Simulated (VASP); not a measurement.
# NbC (Niobocarbide) (Fm-3m) in VASP: settings compared

One crystal, NbC (Niobocarbide), is run at these levels: PBEsol+D3(BJ)+U, BEEF-vdW; tasks: band structure, phonons.

All numbers are computed with VASP 6.6.1; they aren't measurements. Logs are shortened: lines on timing, memory, paths and dates and some standing lists are left out, and cuts for length are marked.

### 1 Starting point

Symmetry: Fm-3m, No. 225, cubic system. Conventional cell: a = 4.469 Å, b = 4.469 Å, c = 4.469 Å, α = 90.00°, β = 90.00°, γ = 90.00°. Nb (site symmetry m-3m) is surrounded by 6 C at 2.23 Å. C (site symmetry m-3m) is surrounded by 6 Nb at 2.23 Å.

### 2 Band structure, PBEsol+D3(BJ)+U, spin-orbit coupling, no magnetisation

run.py reads:

```python
from ase import Atoms
from ase.calculators.vasp import Vasp
from ase.dft.bandgap import bandgap

atoms = Atoms(
    ['Nb', 'C'],
    cell=[[0.0, 2.23455, 2.23455], [2.23455, 0.0, 2.23455], [2.23455, 2.23455, 0.0]],
    scaled_positions=[[0.0, 0.0, 0.0], [0.5, 0.5, 0.5]],
    pbc=True,
)
calc = Vasp(
    directory='calc',
    xc='pbesol',
    pp='PBE',
    setups={'base': 'minimal', 'Nb': '_sv', 'C': '_s'},
    prec='Accurate',
    encut=400,
    ediff=1e-06,
    ismear=1,
    sigma=0.3,
    lreal=False,
    lasph=True,
    nelm=80,
    algo='Fast',
    isif=2,
    lwave=False,
    lcharg=True,
    lorbit=11,
    lsorbit=True,
    gga_compat=False,
    lmaxmix=4,
    ldautype=2,
    ldauprint=1,
    ivdw=12,
    ldau_luj={'Nb': {'L': 2, 'U': 3.5, 'J': 0}},
    kpts=[7, 7, 7],
    gamma=True,
    nbands=29,
)
atoms.calc = calc

print('energy (eV):', atoms.get_potential_energy())
print('free energy (eV):', atoms.get_potential_energy(force_consistent=True))
efermi = calc.get_fermi_level()
print('Fermi level (eV):', efermi)
path = atoms.cell.bandpath(npoints=40, eps=1e-4)
print('path:', path.path)
calc.set(kpts=path.kpts, reciprocal=True, icharg=11, isym=0, lcharg=False)
calc.calculate(atoms)
print('gap on the path (eV):', bandgap(calc, efermi=efermi)[0])
print('direct gap on the path (eV):', bandgap(calc, efermi=efermi, direct=True)[0])
```

Potentials or basis: VASP PAW PBE potentials, release 64 (Nb_sv, C_s).

Launch:

```sh
$ python run.py
```

The program printed:

```text
energy (eV): -19.76553295
free energy (eV): -19.76517721
Fermi level (eV): 13.35960481
path: GXWKGLUWLK,UX
gap on the path (eV): 0.0
direct gap on the path (eV): 0.0
```

OUTCAR:

```text
ENCUT = 400.000000
   EDIFF = 1.00e-06
   GGA = PS
   PREC = Accurate
   ICHARG = 11
   ISIF = 2
   ISMEAR = 1
   ISYM = 0
   LORBIT = 11
   NELM = 80
   IVDW = 12
   LASPH = .TRUE.
   LSORBIT = .TRUE.
   LREAL = .FALSE.
 IVDW          = 12

 ion  position               nearest neighbor table
   1  0.000  0.000  0.000-   2 2.23   2 2.23   2 2.23   2 2.23   2 2.23   2 2.23
   2  0.500  0.500  0.500-   1 2.23   1 2.23   1 2.23   1 2.23   1 2.23   1 2.23

IMPORTANT INFORMATION: All symmetrisations will be switched off!
NOSYMM: (Re-)initialisation of all symmetry stuff for point group C_1.

----------------------------------------------------------------------------------------

                                     Primitive cell

  volume of cell :      22.3152

  direct lattice vectors                    reciprocal lattice vectors
     0.000000000  2.234550000  2.234550000    -0.223758699  0.223758699  0.223758699
     2.234550000  0.000000000  2.234550000     0.223758699 -0.223758699  0.223758699
     2.234550000  2.234550000  0.000000000     0.223758699  0.223758699 -0.223758699

  length of vectors
     3.160130916  3.160130916  3.160130916     0.387561435  0.387561435  0.387561435

  position of ions in fractional coordinates (direct lattice)
     0.000000000  0.000000000  0.000000000
     0.500000000  0.500000000  0.500000000

  ion indices of the primitive-cell ions
   primitive index   ion index
                 1           1
                 2           2

----------------------------------------------------------------------------------------

 KPOINTS: KPOINTS created by Atomic Simulation Env

Read explicit list of k-points.

 Found     40 k-points:

 Following reciprocal coordinates:
            Coordinates               Weight
  0.000000  0.000000  0.000000      0.025000
  0.100000  0.000000  0.100000      0.025000
  0.200000  0.000000  0.200000      0.025000
  0.300000  0.000000  0.300000      0.025000
  0.400000  0.000000  0.400000      0.025000
  0.500000  0.000000  0.500000      0.025000
[... 16 lines left out ...]
  0.593750  0.312500  0.593750      0.025000
  0.625000  0.250000  0.625000      0.025000
 [... further k-points ...]
   k-points           NKPTS =     40   k-points in BZ     NKDIM =     40   number of bands    NBANDS=     29
   number of dos      NEDOS =    301   number of ions     NIONS =      2
   total plane-waves  NPLWV =  13824
   dimension x,y,z NGX =    24 NGY =   24 NGZ =   24
   dimension x,y,z NGXF=    48 NGYF=   48 NGZF=   48
   ions per type =               1   1
   NGX,Y,Z   is equivalent  to a cutoff of  12.63, 12.63, 12.63 a.u.
   NGXF,Y,Z  is equivalent  to a cutoff of  25.25, 25.25, 25.25 a.u.
 SYSTEM =  unknown system
   PREC   = accura    normal or accurate (medium, high low for compatibility)
   ISTART =      0    job   : 0-new  1-cont  2-samecut
   ICHARG =     11    charge: 1-file 2-atom 10-const
   ISPIN  =      1    spin polarized calculation?
   LNONCOLLINEAR =      T non collinear calculations
   LSORBIT =      T    spin-orbit coupling
   LASPH  =      T    aspherical Exc in radial PAW
   ENCUT  =  400.0 eV  29.40 Ry    5.42 a.u.   5.15  5.15  5.15*2*pi/ulx,y,z
   NELM   =     80;   NELMIN=  2; NELMDL=  0     # of ELM steps
   EDIFF  = 0.1E-05   stopping-criterion for ELM
   LREAL  =      F    real-space projection
[... 99 lines left out ...]

 E-fermi :  12.9620     XC(G=0): -13.2288

 val. band max:       12.9133924601   @ k =   0.3750   0.3750   0.7500
 cond. band min:      13.0289513961   @ k =   0.0625   0.0625   0.1250
 fundamental gap:      0.1155589360
 Fermi energy:        12.9619510352

 k-point     1 :       0.0000    0.0000    0.0000
  band No.  band energies     occupation
      1     -43.1414      1.00000
      2     -43.1409      1.00000
      3     -20.2628      1.00000
      4     -20.2627      1.00000
      5     -18.1665      1.00000
      6     -18.1664      1.00000
[... 757 lines left out ...]
     28      24.8665      0.00000
     29      24.9017      0.00000

 [... further k-points ...]

------------------------ aborting loop because EDIFF is reached ----------------------------------------

 Edisp (eV)   -0.92300

 E8    (eV) :    -0.6203

  FORCE on cell =-STRESS in cart. coord.  units (eV):
  Direction    XX          YY          ZZ          XY          YZ          ZX
  --------------------------------------------------------------------------------------
  -------------------------------------------------------------------------------------
  Total      -4.72870     3.24208     5.11370    -3.50673    -1.79880    -2.67763
  in kB    -339.50967   232.77346   367.15186  -251.77498  -129.14993  -192.24781
  external pressure =       86.81 kB  Pullay stress =        0.00 kB

 VOLUME and BASIS-vectors are now :
 -----------------------------------------------------------------------------
  energy-cutoff  :      400.00
  volume of cell :       22.32
      direct lattice vectors                 reciprocal lattice vectors
     0.000000000  2.234550000  2.234550000    -0.223758699  0.223758699  0.223758699
     2.234550000  0.000000000  2.234550000     0.223758699 -0.223758699  0.223758699
     2.234550000  2.234550000  0.000000000     0.223758699  0.223758699 -0.223758699

 POSITION                                       TOTAL-FORCE (eV/Angst)
 -----------------------------------------------------------------------------------
      0.00000      0.00000      0.00000        -0.000048     -0.000006     -0.000012
      2.23455      2.23455      2.23455         0.000048      0.000006      0.000012
 -----------------------------------------------------------------------------------
    total drift:                               -0.000014      0.000023     -0.000041

  FREE ENERGIE OF THE ION-ELECTRON SYSTEM (eV)
  ---------------------------------------------------
  free  energy   TOTEN  =       -18.2192772566 eV

  energy  without entropy=      -18.2037538421  energy(sigma->0) =      -18.21410279

 Spin-Orbit-Coupling matrix elements

 Ion:    1  E_soc:     -0.1660746
 l=   1
     0.0000000    -0.0257410    -0.0257301
    -0.0257410     0.0000000    -0.0257705
    -0.0257301    -0.0257705     0.0000000
 l=   2
     0.0000000    -0.0002344     0.0000000    -0.0004244    -0.0015087
    -0.0002344     0.0000000    -0.0010010    -0.0003468    -0.0003140
     0.0000000    -0.0010010     0.0000000    -0.0014759     0.0000000
    -0.0004244    -0.0003468    -0.0014759     0.0000000    -0.0004905
    -0.0015087    -0.0003140     0.0000000    -0.0004905     0.0000000
 l=   3
     0.0000000     0.0000000     0.0000000     0.0000000     0.0000000     0.0000000     0.0000000
     0.0000000     0.0000000     0.0000000     0.0000000     0.0000000     0.0000000     0.0000000
     0.0000000     0.0000000     0.0000000     0.0000000     0.0000000     0.0000000     0.0000000
     0.0000000     0.0000000     0.0000000     0.0000000     0.0000000     0.0000000     0.0000000
     0.0000000     0.0000000     0.0000000     0.0000000     0.0000000     0.0000000     0.0000000
     0.0000000     0.0000000     0.0000000     0.0000000     0.0000000     0.0000000     0.0000000
     0.0000000     0.0000000     0.0000000     0.0000000     0.0000000     0.0000000     0.0000000

 Ion:    2  E_soc:     -0.0002098
 l=   1
     0.0000000    -0.0000373    -0.0000411
    -0.0000373     0.0000000    -0.0000265
    -0.0000411    -0.0000265     0.0000000
 l=   2
     0.0000000     0.0000000     0.0000000     0.0000000     0.0000000
     0.0000000     0.0000000     0.0000000     0.0000000     0.0000000
     0.0000000     0.0000000     0.0000000     0.0000000     0.0000000
     0.0000000     0.0000000     0.0000000     0.0000000     0.0000000
     0.0000000     0.0000000     0.0000000     0.0000000     0.0000000
 l=   3
     0.0000000     0.0000000     0.0000000     0.0000000     0.0000000     0.0000000     0.0000000
     0.0000000     0.0000000     0.0000000     0.0000000     0.0000000     0.0000000     0.0000000
     0.0000000     0.0000000     0.0000000     0.0000000     0.0000000     0.0000000     0.0000000
     0.0000000     0.0000000     0.0000000     0.0000000     0.0000000     0.0000000     0.0000000
     0.0000000     0.0000000     0.0000000     0.0000000     0.0000000     0.0000000     0.0000000
     0.0000000     0.0000000     0.0000000     0.0000000     0.0000000     0.0000000     0.0000000
     0.0000000     0.0000000     0.0000000     0.0000000     0.0000000     0.0000000     0.0000000

 total charge

# of ion       s       p       d       tot
------------------------------------------
    1        2.166   6.111   2.094  10.371
    2        1.306   2.511   0.000   3.817
--------------------------------------------------
tot          3.472   8.622   2.094  14.188

 magnetization (x)

# of ion       s       p       d       tot
------------------------------------------
    1        0.000  -0.000   0.000   0.000
    2       -0.000  -0.000   0.000  -0.000
--------------------------------------------------
tot          0.000  -0.000   0.000  -0.000

 magnetization (y)

# of ion       s       p       d       tot
------------------------------------------
    1        0.000  -0.000   0.000   0.000
    2       -0.000  -0.000   0.000  -0.000
--------------------------------------------------
tot          0.000  -0.000   0.000  -0.000

 magnetization (z)

# of ion       s       p       d       tot
------------------------------------------
    1        0.000  -0.000   0.000   0.000
    2       -0.000  -0.000   0.000  -0.000
--------------------------------------------------
tot          0.000  -0.000   0.000  -0.000
```

INCAR:

```text
ENCUT = 400.000000
SIGMA = 0.300000
EDIFF = 1.00e-06
ALGO = Fast
GGA = PS
PREC = Accurate
ICHARG = 11
ISIF = 2
ISMEAR = 1
ISYM = 0
LDAUPRINT = 1
LDAUTYPE = 2
LMAXMIX = 4
LORBIT = 11
NBANDS = 29
NELM = 80
IVDW = 12
LASPH = .TRUE.
LCHARG = .FALSE.
LWAVE = .FALSE.
LSORBIT = .TRUE.
GGA_COMPAT = .FALSE.
LREAL = .FALSE.
LDAU = .TRUE.
LDAUL = 2 -1
LDAUU = 3.500 0.000
LDAUJ = 0.000 0.000
```

It took 2.9 min on 1 thread of Intel Xeon Platinum 8488C (Sapphire Rapids), shared host; peak memory 0.2 GiB.

These settings aren't checked as converged (typed here: ISMEAR = 1; SIGMA = 0.3; NBANDS = 29): the numbers below hold their error.

What came out:

| Property | Result |
| --- | --- |
| Dispersion energy per atom | -0.462 eV |

Caveat: the log is that of the step along the path at fixed density, whose energy, stress, charges and moments have no meaning; the PAW data sets were made with another functional, which shifts forces and pressure a little; the U is typed as a test and isn't derived for this compound.

(Part 1 of 2 ends here.)
